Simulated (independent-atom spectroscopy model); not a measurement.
k-ratios are calculated against notional pure-element standards by Monte Carlo with 8000 tracks; absorption is included, secondary fluorescence is not, and H to Be give no line.

Question: At 10 keV and take-off angle 52.5° a compound of density 5.943 g/cm³ gives the k-ratios Pb Mα 0.670, Cl Kα 0.282. It holds only these elements. What is its simplest formula?

Answer: The composition follows by iterating the matrix correction: PbCl₂, with mass fractions Pb 74.5 %, Cl 25.5 %. The matrix corrections, mass fraction over k-ratio, are Pb 1.11, Cl 0.90; the escaping fractions of the generated X-rays are Pb 0.92, Cl 0.82.

Run: 0.30 s of CPU time on 1 thread of Intel(R) Xeon(R) Processor @ 2.60GHz (shared host), peak memory 0.87 GiB. The time includes the standards where they had not yet been cached.
